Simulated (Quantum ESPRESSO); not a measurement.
# CuAu (P4/mmm) in Quantum ESPRESSO: further runs

One crystal, CuAu, is run at these levels: PBEsol; tasks: band structure.

All numbers are computed with Quantum ESPRESSO 7.5; they aren't measurements. Logs are shortened: lines on timing, memory, paths and dates and some standing lists are left out, and cuts for length are marked.

## (1) Starting point

Symmetry: P4/mmm, No. 123, tetragonal system. The conventional cell has a = 2.811 Å, b = 2.811 Å, c = 3.685 Å, α = 90.00°, β = 90.00°, γ = 90.00°. Au (site symmetry 4/mmm) has 8 Cu at 2.71 Å and 4 Au at 2.81 Å as nearest neighbours. Around Cu (site symmetry 4/mmm) lie 8 Au at 2.71 Å and 4 Cu at 2.81 Å.

## (2) Band structure, PBEsol

File pw.in:

```
&CONTROL
  calculation = 'scf'
  prefix = 'pwscf'
  outdir = './tmp'
  pseudo_dir = './pseudo'
  tprnfor = .true.
  tstress = .true.
  disk_io = 'low'
/
&SYSTEM
  ibrav = 0
  celldm(1) = 8
  nat = 2
  ntyp = 2
  ecutwfc = 92
  nbnd = 27
  input_dft = 'pbesol'
  occupations = 'smearing'
  smearing = 'fd'
  degauss = 0.00367493
/
&ELECTRONS
  conv_thr = 4d-10
  electron_maxstep = 120
  mixing_beta = 0.5
/
ATOMIC_SPECIES
Au   196.9666 Au.upf
Cu    63.5460 Cu.upf
CELL_PARAMETERS alat
  0.6639433344086   0.0000000000000   0.0000000000000
  0.0000000000000   0.6639433344086   0.0000000000000
  0.0000000000000   0.0000000000000   0.8704550961557
ATOMIC_POSITIONS crystal
Au     0.0000000000    0.0000000000    0.0000000000
Cu     0.5000000000    0.5000000000    0.5000000000
K_POINTS automatic
9 9 7 0 0 0
```

File bands.in:

```
&CONTROL
  calculation = 'bands'
  prefix = 'pwscf'
  outdir = './tmp'
  pseudo_dir = './pseudo'
  disk_io = 'low'
  verbosity = 'high'
/
&SYSTEM
  ibrav = 0
  celldm(1) = 8
  nat = 2
  ntyp = 2
  ecutwfc = 92
  nbnd = 27
  input_dft = 'pbesol'
  occupations = 'smearing'
  smearing = 'fd'
  degauss = 0.00367493
/
&ELECTRONS
  conv_thr = 1d-08
  electron_maxstep = 120
  mixing_beta = 0.5
  diago_full_acc = .true.
  startingwfc = 'random'
/
ATOMIC_SPECIES
Au   196.9666 Au.upf
Cu    63.5460 Cu.upf
CELL_PARAMETERS alat
  0.6639433344086   0.0000000000000   0.0000000000000
  0.0000000000000   0.6639433344086   0.0000000000000
  0.0000000000000   0.0000000000000   0.8704550961557
ATOMIC_POSITIONS crystal
Au     0.0000000000    0.0000000000    0.0000000000
Cu     0.5000000000    0.5000000000    0.5000000000
K_POINTS crystal
60
 0.0000000000  0.0000000000  0.0000000000 1
 0.0000000000  0.0833333333  0.0000000000 1
 0.0000000000  0.1666666667  0.0000000000 1
 0.0000000000  0.2500000000  0.0000000000 1
 0.0000000000  0.3333333333  0.0000000000 1
 0.0000000000  0.4166666667  0.0000000000 1
 0.0000000000  0.5000000000  0.0000000000 1
 0.0833333333  0.5000000000  0.0000000000 1
 0.1666666667  0.5000000000  0.0000000000 1
 0.2500000000  0.5000000000  0.0000000000 1
 0.3333333333  0.5000000000  0.0000000000 1
 0.4166666667  0.5000000000  0.0000000000 1
 0.5000000000  0.5000000000  0.0000000000 1
 0.4444444444  0.4444444444  0.0000000000 1
 0.3888888889  0.3888888889  0.0000000000 1
 0.3333333333  0.3333333333  0.0000000000 1
 0.2777777778  0.2777777778  0.0000000000 1
 0.2222222222  0.2222222222  0.0000000000 1
 0.1666666667  0.1666666667  0.0000000000 1
 0.1111111111  0.1111111111  0.0000000000 1
 0.0555555556  0.0555555556  0.0000000000 1
 0.0000000000  0.0000000000  0.0000000000 1
 0.0000000000  0.0000000000  0.1250000000 1
 0.0000000000  0.0000000000  0.2500000000 1
 0.0000000000  0.0000000000  0.3750000000 1
 0.0000000000  0.0000000000  0.5000000000 1
 0.0000000000  0.0833333333  0.5000000000 1
 0.0000000000  0.1666666667  0.5000000000 1
 0.0000000000  0.2500000000  0.5000000000 1
 0.0000000000  0.3333333333  0.5000000000 1
 0.0000000000  0.4166666667  0.5000000000 1
 0.0000000000  0.5000000000  0.5000000000 1
 0.0833333333  0.5000000000  0.5000000000 1
 0.1666666667  0.5000000000  0.5000000000 1
 0.2500000000  0.5000000000  0.5000000000 1
 0.3333333333  0.5000000000  0.5000000000 1
 0.4166666667  0.5000000000  0.5000000000 1
 0.5000000000  0.5000000000  0.5000000000 1
 0.4500000000  0.4500000000  0.5000000000 1
 0.4000000000  0.4000000000  0.5000000000 1
 0.3500000000  0.3500000000  0.5000000000 1
 0.3000000000  0.3000000000  0.5000000000 1
 0.2500000000  0.2500000000  0.5000000000 1
 0.2000000000  0.2000000000  0.5000000000 1
 0.1500000000  0.1500000000  0.5000000000 1
 0.1000000000  0.1000000000  0.5000000000 1
 0.0500000000  0.0500000000  0.5000000000 1
 0.0000000000  0.0000000000  0.5000000000 1
 0.0000000000  0.5000000000  0.0000000000 1
 0.0000000000  0.5000000000  0.1000000000 1
 0.0000000000  0.5000000000  0.2000000000 1
 0.0000000000  0.5000000000  0.3000000000 1
 0.0000000000  0.5000000000  0.4000000000 1
 0.0000000000  0.5000000000  0.5000000000 1
 0.5000000000  0.5000000000  0.0000000000 1
 0.5000000000  0.5000000000  0.1000000000 1
 0.5000000000  0.5000000000  0.2000000000 1
 0.5000000000  0.5000000000  0.3000000000 1
 0.5000000000  0.5000000000  0.4000000000 1
 0.5000000000  0.5000000000  0.5000000000 1
```

Potentials or basis: unnamed-code NC SR PBE.

Started as:

```console
> OMP_NUM_THREADS=1 mpirun -n 2 pw.x -nk 2 -in pw.in > pw.out
> OMP_NUM_THREADS=1 mpirun -n 2 pw.x -nk 2 -in bands.in > bands.out
```

pw.out:

```text
[... set-up lines left out ...]
     Self-consistent Calculation

     iteration #  1     ecut=    92.00 Ry     beta= 0.50
     Davidson diagonalization with overlap
     ethr =  1.00E-02,  avg # of iterations =  4.5

     Threshold (ethr) on eigenvalues was too large:
     Diagonalizing with lowered threshold

     Davidson diagonalization with overlap
     ethr =  9.59E-04,  avg # of iterations =  1.0

     total energy              =    -674.60746521 Ry
     estimated scf accuracy    <       0.36818182 Ry

     iteration #  2     ecut=    92.00 Ry     beta= 0.50
     Davidson diagonalization with overlap
     ethr =  9.69E-04,  avg # of iterations =  2.0

     total energy              =    -674.69616444 Ry
     estimated scf accuracy    <       0.23068281 Ry

     iteration #  3     ecut=    92.00 Ry     beta= 0.50
     Davidson diagonalization with overlap
     ethr =  6.07E-04,  avg # of iterations =  2.2

     total energy              =    -674.73691870 Ry
     estimated scf accuracy    <       0.02331963 Ry

     iteration #  4     ecut=    92.00 Ry     beta= 0.50
     Davidson diagonalization with overlap
     ethr =  6.14E-05,  avg # of iterations =  1.8

     total energy              =    -674.74163777 Ry
     estimated scf accuracy    <       0.00208240 Ry

     iteration #  5     ecut=    92.00 Ry     beta= 0.50
     Davidson diagonalization with overlap
     ethr =  5.48E-06,  avg # of iterations =  2.8

     total energy              =    -674.74207104 Ry
     estimated scf accuracy    <       0.00048677 Ry

     iteration #  6     ecut=    92.00 Ry     beta= 0.50
     Davidson diagonalization with overlap
     ethr =  1.28E-06,  avg # of iterations =  2.5

     total energy              =    -674.74216942 Ry
     estimated scf accuracy    <       0.00003102 Ry

     iteration #  7     ecut=    92.00 Ry     beta= 0.50
     Davidson diagonalization with overlap
     ethr =  8.16E-08,  avg # of iterations =  1.9

     total energy              =    -674.74217724 Ry
     estimated scf accuracy    <       0.00000413 Ry

     iteration #  8     ecut=    92.00 Ry     beta= 0.50
     Davidson diagonalization with overlap
     ethr =  1.09E-08,  avg # of iterations =  1.0

     total energy              =    -674.74217704 Ry
     estimated scf accuracy    <       0.00000107 Ry

     iteration #  9     ecut=    92.00 Ry     beta= 0.50
     Davidson diagonalization with overlap
     ethr =  2.83E-09,  avg # of iterations =  1.1

     End of self-consistent calculation

          k = 0.0000 0.0000 0.0000 (  2929 PWs)   bands (ev):

   -93.1206 -86.6355 -50.5068 -50.4931 -50.4931 -38.0222 -37.9604 -37.9604
     9.2487  12.4855  12.6394  15.0562  15.0562  16.1383  16.3158  17.0186
    17.4705  17.6843  17.6843  21.1270  27.0936  29.0508  29.0508  35.7959
    35.8581  36.3987  39.6781

          k = 0.0000 0.0000 0.1641 (  2941 PWs)   bands (ev):

   -93.1206 -86.6354 -50.5069 -50.4931 -50.4931 -38.0233 -37.9604 -37.9604
     9.4969  12.5301  12.7207  15.1053  15.1053  16.1773  16.2478  16.9472
    17.4257  17.5292  17.5292  19.7567  28.8512  29.5329  29.5329  34.7798
    35.7325  37.6768  39.1036

          k = 0.0000 0.0000 0.3282 (  2917 PWs)   bands (ev):

   -93.1206 -86.6354 -50.5069 -50.4931 -50.4931 -38.0257 -37.9603 -37.9603
    10.1761  12.6365  12.9185  15.2372  15.2372  16.0891  16.2769  16.6888
    17.1736  17.1736  17.3131  17.6187  30.8632  30.8632  32.1379  33.9087
    35.5073  37.3932  37.3933

          k = 0.0000 0.0000 0.4924 (  2918 PWs)   bands (ev):

   -93.1206 -86.6354 -50.5070 -50.4931 -50.4931 -38.0276 -37.9603 -37.9603
    10.9571  12.7289  13.1040  15.3791  15.3791  15.6570  15.9550  16.3758
    16.8374  16.8648  16.8648  17.2037  32.7830  32.7830  33.4675  34.1122
    35.1245  35.1245  36.5485

          k = 0.0000 0.1674 0.0000 (  2924 PWs)   bands (ev):

   -93.1205 -86.6347 -50.5066 -50.4952 -50.4930 -38.0206 -37.9793 -37.9589
     9.5350  12.6182  12.8158  14.8797  15.1236  16.0127  16.3594  17.0088
    17.2780  17.3513  17.6239  21.9250  26.5298  27.9496  29.5402  35.4063
    36.4804  37.9138  38.8042

          k = 0.0000 0.1674 0.1641 (  2933 PWs)   bands (ev):

   -93.1205 -86.6347 -50.5067 -50.4952 -50.4930 -38.0217 -37.9792 -37.9589
     9.7788  12.6626  12.8947  14.8973  15.1487  16.0507  16.3122  16.9396
    17.0969  17.2234  17.6012  20.5196  27.4116  29.2991  29.9926  34.6001
    36.7649  37.3371  38.4295

          k = 0.0000 0.1674 0.3282 (  2915 PWs)   bands (ev):

   -93.1205 -86.6347 -50.5067 -50.4952 -50.4929 -38.0240 -37.9792 -37.9589
    10.4468  12.7688  13.0655  14.9411  15.2287  16.0928  16.2148  16.5118
    16.8640  17.0329  17.4809  18.4602  28.6975  31.2586  32.3333  33.4411
    35.5104  37.2632  37.7175
[... 339 lines left out ...]
   -93.1187 -86.6249 -50.5095 -50.5052 -50.5045 -38.1037 -38.0662 -38.0027
    12.8699  13.1048  13.7029  15.0611  15.3470  16.0046  16.1502  16.9756
    17.1750  17.4147  21.0438  22.7357  23.4790  24.8814  27.7141  29.1297
    30.3320  31.8924  39.9013

          k = 0.6694 0.6694 0.0000 (  2954 PWs)   bands (ev):

   -93.1185 -86.6237 -50.5092 -50.5092 -50.5037 -38.1006 -38.1004 -37.9954
    12.0467  13.3240  13.3337  13.4850  17.0150  17.3497  17.4489  17.4728
    17.6940  17.7793  18.8988  20.2322  24.6858  26.4573  29.1389  30.3844
    30.9005  32.3389  37.6271

          k = 0.6694 0.6694 0.1641 (  2952 PWs)   bands (ev):

   -93.1185 -86.6236 -50.5092 -50.5092 -50.5038 -38.1006 -38.1004 -37.9963
    12.1349  13.3357  13.3360  13.7211  16.8048  17.0320  17.2465  17.3854
    17.4504  17.5659  19.7910  20.9881  24.7484  26.1470  28.4642  29.8110
    30.2172  31.6956  37.9761

          k = 0.6694 0.6694 0.3282 (  2942 PWs)   bands (ev):

   -93.1185 -86.6236 -50.5092 -50.5091 -50.5040 -38.1006 -38.1004 -37.9982
    12.3512  13.3358  13.3660  14.3762  16.2756  16.3088  16.8946  17.2079
    17.3799  17.5047  21.1858  22.5612  24.7271  25.7811  26.7427  28.6209
    28.9997  30.5164  39.3546

          k = 0.6694 0.6694 0.4924 (  2941 PWs)   bands (ev):

   -93.1184 -86.6236 -50.5091 -50.5091 -50.5041 -38.1006 -38.1004 -37.9997
    12.5517  13.3219  13.3953  15.2764  15.9073  15.9151  16.2595  17.0404
    17.3584  17.5000  22.5464  24.0765  24.3662  25.2766  26.3068  26.7536
    28.1580  29.6961  41.3009

     the Fermi energy is    19.0711 ev

!    total energy              =    -674.74217720 Ry
     estimated scf accuracy    <          1.8E-10 Ry
     smearing contrib. (-TS)   =      -0.00027711 Ry
     internal energy E=F+TS    =    -674.74190009 Ry

     The total energy is F=E-TS. E is the sum of the following terms:
     one-electron contribution =    -294.64887928 Ry
     hartree contribution      =     169.70820116 Ry
     xc contribution           =     -97.87094295 Ry
     ewald contribution        =    -451.93027902 Ry

     convergence has been achieved in   9 iterations

     Forces acting on atoms (cartesian axes, Ry/au):

     atom    1 type  1   force =     0.00000000    0.00000000    0.00000000
     atom    2 type  2   force =     0.00000000    0.00000000    0.00000000

     Total force =     0.000000     Total SCF correction =     0.000000

     Computing stress (Cartesian axis) and pressure

          total   stress  (Ry/bohr**3)                   (kbar)     P=      -39.61
  -0.00025985   0.00000000   0.00000000          -38.23        0.00        0.00
   0.00000000  -0.00025985   0.00000000            0.00      -38.23        0.00
   0.00000000   0.00000000  -0.00028810            0.00        0.00      -42.38

=------------------------------------------------------------------------------=
   JOB DONE.
=------------------------------------------------------------------------------=
```

Wall time 1.7 min (2 MPI ranks of Intel Xeon at 2.50GHz (Skylake/Cascade Lake), shared host); peak memory 0.22 GiB.

Results:

| Quantity | Value |
| --- | --- |
| Free energy | -9180.3350 eV |
| Pressure | -4.0 GPa |
| Band gap on the k mesh | none (metal or under the smearing width) |

Stress tensor (GPa, compression positive):
```
-3.82  0.00  0.00
 0.00 -3.82  0.00
 0.00  0.00 -4.24
```

Levels at the corners of the path, in eV from the Fermi level:
| point | band 15 | band 16 | band 17 | band 18 | band 19 | band 20 | band 21 | band 22 | band 23 | band 24 |
| --- | --- | --- | --- | --- | --- | --- | --- | --- | --- | --- |
| Γ | -2.76 | -2.05 | -1.60 | -1.39 | -1.39 | 2.06 | 8.02 | 9.98 | 9.98 | 16.72 |
| X | -2.98 | -2.89 | -2.32 | -2.12 | -0.79 | -0.10 | 9.39 | 9.53 | 11.31 | 11.32 |
| M | -1.59 | -1.54 | -1.29 | -1.29 | 0.62 | 0.62 | 5.18 | 6.81 | 10.00 | 11.57 |
| Γ | -2.76 | -2.05 | -1.60 | -1.39 | -1.39 | 2.06 | 8.02 | 9.98 | 9.98 | 16.72 |
| Z | -3.14 | -2.68 | -2.27 | -2.26 | -2.26 | -1.89 | 14.34 | 14.59 | 14.59 | 15.12 |
| R | -1.78 | -1.63 | -1.51 | -1.46 | -1.09 | -1.08 | 2.72 | 4.37 | 15.82 | 16.12 |
| A | -3.13 | -2.06 | -1.58 | -1.54 | 5.28 | 5.53 | 5.53 | 6.18 | 6.94 | 6.99 |
| Z | -3.14 | -2.68 | -2.27 | -2.26 | -2.26 | -1.89 | 14.34 | 14.59 | 14.59 | 15.12 |
| X | -2.98 | -2.89 | -2.32 | -2.12 | -0.79 | -0.10 | 9.39 | 9.53 | 11.31 | 11.32 |
| R | -1.78 | -1.63 | -1.51 | -1.46 | -1.09 | -1.08 | 2.72 | 4.37 | 15.82 | 16.12 |
| M | -1.59 | -1.54 | -1.29 | -1.29 | 0.62 | 0.62 | 5.18 | 6.81 | 10.00 | 11.57 |
| A | -3.13 | -2.06 | -1.58 | -1.54 | 5.28 | 5.53 | 5.53 | 6.18 | 6.94 | 6.99 |

Caveat: the potentials were made for another functional, which shifts forces and pressure; spin-orbit coupling is left out, which moves the levels of the heavy elements.

(Part 1 of 2 ends here.)
